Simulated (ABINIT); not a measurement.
# Li2O (Fm-3m) in ABINIT: settings compared

The runs below take Li2O through equation of state, band structure, with BP86+D3(BJ), PW91, LDA, AM05, RPBE.

All numbers are computed with ABINIT 10.8.3 (patched build); they aren't measurements. Logs are shortened: lines on timing, memory, paths and dates and some standing lists are left out, and cuts for length are marked. The log counts tension as positive stress, the text compression.

### 1 The structure

It takes space group Fm-3m (No. 225, cubic). The conventional cell has a = 4.654 Å, b = 4.654 Å, c = 4.654 Å, α = 90.00°, β = 90.00°, γ = 90.00°. Around O (site symmetry m-3m) lie 8 Li at 2.02 Å. Li (site symmetry -43m) has 4 O at 2.02 Å as nearest neighbours.

The cell comes from a database or a generator and needn't be the stable form of this composition.

### 2 Equation of state, BP86+D3(BJ)

run.abi

```
# Datasets: one volume each
ndtset 7
getwfk -1
scalecart1 3*0.9795861087
scalecart2 3*0.9864848297
scalecart3 3*0.9932883884
scalecart4 3*1.0000000000
scalecart5 3*1.0066227096
scalecart6 3*1.0131594038
scalecart7 3*1.0196128224

# Pseudopotentials
pp_dirpath "./"
pseudos "O.GGA_PBE-JTH.xml, Li.GGA_PBE-JTH.xml"

# Structure
acell 3.2906690246 3.2906690246 3.2906690246 Angstrom
rprim
     0.0000000000     0.7071067812     0.7071067812
     0.7071067812     0.0000000000     0.7071067812
     0.7071067812     0.7071067812     0.0000000000
ntypat 2
znucl 8 3
natom 3
typat 1 2 2
xred
     0.0000000000     0.0000000000     0.0000000000
     0.2500000000     0.2500000000     0.2500000000
     0.7500000000     0.7500000000     0.7500000000

# Plane-wave basis
ecut 625.861884 eV
pawecutdg 45.0

# k points
kptopt 1
ngkpt 10 10 10
nshiftk 1
shiftk 0.0 0.0 0.0

# Exchange and correlation
ixc -106132
vdw_xc 7

# Bands and occupations
nband 10
occopt 3
tsmear 0.00183747

# SCF cycle
nstep 100
tolvrs 1.0e-9

# Output
iomode 3
prtwf 1
prtden 0
prteig 0
prtebands 0
```

Potentials or basis: JTH PAW PBE v2.0.

Launch:

```console
$ abinit run.abi > log 2>&1
```

run.abo:

```text
.Version 10.8.3 of ABINIT
 DATASET    1 : space group Fm -3 m (#225); Bravais cF (face-center cubic)
================================================================================
 Values of the parameters that define the memory need for DATASET  1.
     intxc =       0    ionmov =       0      iscf =      17    lmnmax =       9
     lnmax =       5     mgfft =      30  mpssoang =       2    mqgrid =    3001
     natom =       3  nloc_mem =       2    nspden =       1   nspinor =       1
    nsppol =       1      nsym =      48    n1xccc =       1    ntypat =       2
    occopt =       3   xclevel =       2
       mpw =         869          nfft =       27000          nkpt =          47
 PAW method is used; the additional fine FFT grid is defined by:
   mgfftf=        40    nfftf =     64000
================================================================================
================================================================================
[... 71 lines left out ...]
 DATASET    7 : space group Fm -3 m (#225); Bravais cF (face-center cubic)
================================================================================
 Values of the parameters that define the memory need for DATASET  7.
     intxc =       0    ionmov =       0      iscf =      17    lmnmax =       9
     lnmax =       5     mgfft =      30  mpssoang =       2    mqgrid =    3001
     natom =       3  nloc_mem =       2    nspden =       1   nspinor =       1
    nsppol =       1      nsym =      48    n1xccc =       1    ntypat =       2
    occopt =       3   xclevel =       2
       mpw =         962          nfft =       27000          nkpt =          47
 PAW method is used; the additional fine FFT grid is defined by:
   mgfftf=        40    nfftf =     64000
================================================================================
================================================================================

--------------------------------------------------------------------------------
------------- Echo of variables that govern the present computation ------------
--------------------------------------------------------------------------------
 -outvars: echo values of preprocessed input variables --------
            acell      6.2184632275E+00  6.2184632275E+00  6.2184632275E+00 Bohr
              amu      1.59994000E+01  6.94100000E+00
             ecut      2.30000000E+01 Hartree
           getwfk          -1
              ixc     -106132
           jdtset        1    2    3    4    5    6    7
         kptrlatt       10    0    0      0   10    0      0    0   10
          kptrlen1     6.09152020E+01
          kptrlen2     6.13441964E+01
          kptrlen3     6.17672732E+01
          kptrlen4     6.21846323E+01
          kptrlen5     6.25964630E+01
          kptrlen6     6.30029450E+01
          kptrlen7     6.34042484E+01
            natom           3
            nband          10
           ndtset           7
            ngfft          30      30      30
[... 86 lines left out ...]

 chkinp: Checking input parameters for consistency, jdtset=   1.

 chkinp: Checking input parameters for consistency, jdtset=   2.
[... 42 lines left out ...]
 getcut: wavevector=  0.0000  0.0000  0.0000  ngfft=  40  40  40
         ecut(hartree)=     45.000   => boxcut(ratio)=   2.17452

--- Pseudopotential description ------------------------------------------------
- pspini: atom type   1  psp file is ./O.GGA_PBE-JTH.xml
 Pseudopotential format is: paw10
 basis_size (lnmax)=  4 (lmn_size=  8), orbitals=   0   0   1   1
 Spheres core radius: rc_sph= 1.41465230
 Shapefunction is SIN type: shapef(r)=[sin(pi*r/rshp)/(pi*r/rshp)]**2
 Radius for shape functions =  1.20231231
 Compensation charge density is not taken into account in XC energy/potential

- pspini: atom type   2  psp file is ./Li.GGA_PBE-JTH.xml
 Pseudopotential format is: paw10
 basis_size (lnmax)=  5 (lmn_size=  9), orbitals=   0   0   0   1   1
 Spheres core radius: rc_sph= 1.60264751
 Shapefunction is BESSEL type: shapef(r,l)=aa(1,l)*jl(q(1,l)*r)+aa(2,l)*jl(q(2,l)*r)
 Radius for shape functions =  1.30023672
 Compensation charge density is not taken into account in XC energy/potential

   1.92457742E+02                                ecore*ucvol(ha*bohr**3)
--------------------------------------------------------------------------------

[... 1314 lines left out ...]
-Cartesian components of stress tensor (GPa)         [Pressure= -1.4444E+01 GPa]
- sigma(1 1)=  1.44444389E+01  sigma(3 2)=  0.00000000E+00
- sigma(2 2)=  1.44444389E+01  sigma(3 1)=  0.00000000E+00
- sigma(3 3)=  1.44444389E+01  sigma(2 1)=  0.00000000E+00

== END DATASET(S) ==============================================================
================================================================================

 -outvars: echo values of variables after computation  --------
            acell      6.2184632275E+00  6.2184632275E+00  6.2184632275E+00 Bohr
           etotal1    -3.1410799489E+01
           etotal2    -3.1409885506E+01
           etotal3    -3.1408815971E+01
           etotal4    -3.1407605975E+01
           etotal5    -3.1406270858E+01
           etotal6    -3.1404820101E+01
           etotal7    -3.1403280176E+01
            fcart1    -0.0000000000E+00 -0.0000000000E+00 -0.0000000000E+00
                       2.4419034006E-31  5.2078605342E-49 -2.4419034006E-31
                      -2.4419034006E-31 -5.2078605342E-49  2.4419034006E-31
            fcart2    -0.0000000000E+00 -0.0000000000E+00 -0.0000000000E+00
                      -0.0000000000E+00 -0.0000000000E+00 -0.0000000000E+00
                      -0.0000000000E+00 -0.0000000000E+00 -0.0000000000E+00
            fcart3    -0.0000000000E+00 -0.0000000000E+00 -0.0000000000E+00
                      -0.0000000000E+00 -0.0000000000E+00 -0.0000000000E+00
                      -0.0000000000E+00 -0.0000000000E+00 -0.0000000000E+00
            fcart4     3.9867577501E-32 -3.9867577501E-32  3.9867577501E-32
[... 52 lines left out ...]
           xangst3     0.0000000000E+00  0.0000000000E+00  0.0000000000E+00
                       1.1556187196E+00  1.1556187196E+00  1.1556187196E+00
                       3.4668561587E+00  3.4668561587E+00  3.4668561587E+00
           xangst4     0.0000000000E+00  0.0000000000E+00  0.0000000000E+00
                       1.1634271910E+00  1.1634271910E+00  1.1634271910E+00
                       3.4902815730E+00  3.4902815730E+00  3.4902815730E+00
           xangst5     0.0000000000E+00  0.0000000000E+00  0.0000000000E+00
                       1.1711322314E+00  1.1711322314E+00  1.1711322314E+00
                       3.5133966942E+00  3.5133966942E+00  3.5133966942E+00
           xangst6     0.0000000000E+00  0.0000000000E+00  0.0000000000E+00
                       1.1787371992E+00  1.1787371992E+00  1.1787371992E+00
                       3.5362115976E+00  3.5362115976E+00  3.5362115976E+00
           xangst7     0.0000000000E+00  0.0000000000E+00  0.0000000000E+00
                       1.1862452819E+00  1.1862452819E+00  1.1862452819E+00
                       3.5587358456E+00  3.5587358456E+00  3.5587358456E+00
             xred      0.0000000000E+00  0.0000000000E+00  0.0000000000E+00
                       2.5000000000E-01  2.5000000000E-01  2.5000000000E-01
                       7.5000000000E-01  7.5000000000E-01  7.5000000000E-01
 Calculation completed.
```

It took 1.9 min on 1 thread of Arm Neoverse V1, shared host; peak memory 0.13 GiB.

Results:

| Item | Value |
| --- | --- |
| Equilibrium volume | 7.27 Å³/atom (rough: see the caveat) |
| Bulk modulus | 104 GPa (rough) |

Energy against volume, from the lowest point:
```csv
volume (Å³/atom),energy (meV/atom)
7.895,0.00
8.063,8.29
8.231,17.99
8.399,28.97
8.567,41.08
8.735,54.24
8.903,68.20
```

Caveat: pressures at fixed basis lie under the slope of the energies; the minimum lies near or beyond the end of the volumes run; the PAW data sets were made with another functional, which shifts forces and pressure a little.

### 3 Band structure, PW91

run.abi

```
ndtset 2

pp_dirpath "./"
pseudos "O.GGA_PBE-JTH.xml, Li.GGA_PBE-JTH.xml"

acell 3*1.0 Angstrom
rprim
     0.0000000000     2.3268543819     2.3268543819
     2.3268543819     0.0000000000     2.3268543819
     2.3268543819     2.3268543819     0.0000000000
ntypat 2
znucl 8 3
natom 3
typat 1 2 2
xcart
     0.0000000000     0.0000000000     0.0000000000
     2.1985587568     2.1985587568     2.1985587568
     6.5956762705     6.5956762705     6.5956762705

ecut 23.0
pawecutdg 45.0

ixc -109134

occopt 3
tsmear 0.05 eV

nstep 100

iomode 3
prtwf 0
prteig 0
prtebands 0
prtden1 1

kptopt1 1
ngkpt1 10 10 10
nshiftk1 1
shiftk1 0.0 0.0 0.0
nband1 10
tolvrs1 1.0e-9

iscf2 -2
getden2 1
nband2 16
nbdbuf2 4
tolwfr2 1.0e-11
kptopt2 -9
ndivsm2 5
prteig2 1
kptbounds2
     0.0000000000     0.0000000000     0.0000000000
     0.5000000000     0.0000000000     0.5000000000
     0.5000000000     0.2500000000     0.7500000000
     0.3750000000     0.3750000000     0.7500000000
     0.0000000000     0.0000000000     0.0000000000
     0.5000000000     0.5000000000     0.5000000000
     0.6250000000     0.2500000000     0.6250000000
     0.5000000000     0.2500000000     0.7500000000
     0.5000000000     0.5000000000     0.5000000000
     0.3750000000     0.3750000000     0.7500000000
```

Potentials or basis: JTH PAW PBE v2.0.

Launch:

```console
$ abinit run.abi > log 2>&1
```

Run time: 41 s. Hardware: 1 thread of Arm Neoverse V1, shared host; peak memory 0.11 GiB.

The run converged. Its results:

* Free energy: -853.7413 eV
* Pressure: -1.9 GPa
* Band gap on the k mesh: 4.97 eV, indirect (least direct gap 5.11 eV)
* Band gap along the path: 4.97 eV, indirect (least direct gap 5.11 eV)
* Valence electrons inside the program's atomic spheres: O 4.53; Li 2.13

Levels at the corners of the path, in eV from the valence-band top:
| point | band 3 | band 4 | band 5 | band 6 | band 7 | band 8 | band 9 | band 10 |
| --- | --- | --- | --- | --- | --- | --- | --- | --- |
| Γ | -15.39 | 0.00 | 0.00 | 0.00 | 5.11 | 11.80 | 11.80 | 11.80 |
| X | -15.13 | -1.59 | -1.35 | -1.35 | 4.97 | 13.34 | 13.34 | 14.43 |
| W | -15.12 | -1.77 | -1.47 | -1.47 | 7.13 | 10.26 | 13.85 | 13.85 |
| K | -15.12 | -1.97 | -1.50 | -1.06 | 6.51 | 11.40 | 13.13 | 14.05 |
| Γ | -15.39 | 0.00 | 0.00 | 0.00 | 5.11 | 11.80 | 11.80 | 11.80 |
| L | -15.17 | -2.72 | -0.44 | -0.44 | 9.09 | 9.58 | 11.96 | 11.96 |
| U | -15.12 | -1.97 | -1.50 | -1.06 | 6.51 | 11.40 | 13.13 | 14.05 |
| W | -15.12 | -1.77 | -1.47 | -1.47 | 7.13 | 10.26 | 13.85 | 13.85 |
| L | -15.17 | -2.72 | -0.44 | -0.44 | 9.09 | 9.58 | 11.96 | 11.96 |
| K | -15.12 | -1.97 | -1.50 | -1.06 | 6.51 | 11.40 | 13.13 | 14.05 |

Caveat: the PAW data sets were made with another functional, which shifts forces and pressure a little. Expect the measured gap to be larger: semilocal functionals such as PW91 lack the derivative discontinuity.

### 4 Equation of state, LDA

run.abi

```
# Datasets: one volume each
ndtset 7
getwfk -1
scalecart1 3*0.9795861087
scalecart2 3*0.9864848297
scalecart3 3*0.9932883884
scalecart4 3*1.0000000000
scalecart5 3*1.0066227096
scalecart6 3*1.0131594038
scalecart7 3*1.0196128224

# Pseudopotentials
pp_dirpath "./"
pseudos "O.LDA_PW-JTH.xml, Li.LDA_PW-JTH.xml"

# Structure
acell 6.2184632232 6.2184632232 6.2184632232
rprim
     0.0000000000     0.7071067812     0.7071067812
     0.7071067812     0.0000000000     0.7071067812
     0.7071067812     0.7071067812     0.0000000000
ntypat 2
znucl 8 3
natom 3
typat 1 2 2
xred
     0.0000000000     0.0000000000     0.0000000000
     0.2500000000     0.2500000000     0.2500000000
     0.7500000000     0.7500000000     0.7500000000

# Plane-wave basis
ecut 29.0
pawecutdg 51.0

# k points
kptopt 1
ngkpt 10 10 10
nshiftk 1
shiftk 0.0 0.0 0.0

# Exchange and correlation
ixc 7

# Bands and occupations
nband 10
occopt 3
tsmear 0.05 eV

# SCF cycle
nstep 100
tolvrs 1.0e-9

# Output
iomode 3
prtwf 1
prtden 0
prteig 0
prtebands 0
```

Potentials or basis: JTH PAW LDA v2.0.

Launch:

```console
$ abinit run.abi > log 2>&1
```

Wall time 100 s (1 thread of Arm Neoverse V1, shared host); peak memory 0.13 GiB.

Results (log left out):

```yaml
Equilibrium_volume: "7.65 Å³/atom (rough: see the caveat)"
Bulk_modulus: 93 GPa (rough)
```

Energy against volume, from the lowest point:
```
volume (Å³/atom)  energy (meV/atom)
           7.895               0.00
           8.063               3.80
           8.231               9.26
           8.399              16.18
           8.567              24.45
           8.735              33.91
           8.903              44.45
```

Caveat: pressures at fixed basis lie under the slope of the energies; the minimum lies near or beyond the end of the volumes run.

(Continued in part 2 of 2.)
